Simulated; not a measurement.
# Ti2Sn: the effect of functional

The system is Ti2Sn.

```
Sn Ti
1.0
     4.65300    0.00000    0.00000
    -2.32650    4.02962    0.00000
     0.00000    0.00000    5.70000
Sn Ti
2 4
Direct
  0.66667 0.33333 0.75000
  0.33333 0.66667 0.25000
  0.00000 0.00000 0.50000
  0.00000 0.00000 0.00000
  0.66667 0.33333 0.25000
  0.33333 0.66667 0.75000
```

Alike in all runs:

| Property | Result |
| --- | --- |
| Program | unnamed code |
| Task | band structure |
| Potentials or basis | built-in PAW |
| k mesh | 7 × 7 × 5 |
| Occupations | fermi-dirac, width 0.05 eV |
| Spin | no spin polarisation |

Q: One run gave: pressure 2.7 GPa. Which functional did it use?
A. PBEsol
B. r2SCAN
C. LDA

A: B.

```tsv
functional	cutoff	pressure (GPa)
LDA	420 eV (not typed: the program's choice for these potentials)	-4.4
PBEsol	420 eV (not typed: the program's choice for these potentials)	-0.5
r2SCAN	500 eV (not typed: the program's choice for these potentials)	2.7
```

Caveats: the PAW data sets come from PBE, with cores solved anew for the run's functional, which leaves a small shift of forces and pressure.

Wall time of the runs with 6 atoms in the input: PBEsol band structure, 24 s; r2SCAN band structure, 42 s; LDA band structure, 43 s. They ran on 2 threads of Arm Neoverse N1. This isn't a like-for-like benchmark. The hosts were shared with other jobs. The program was a development build.
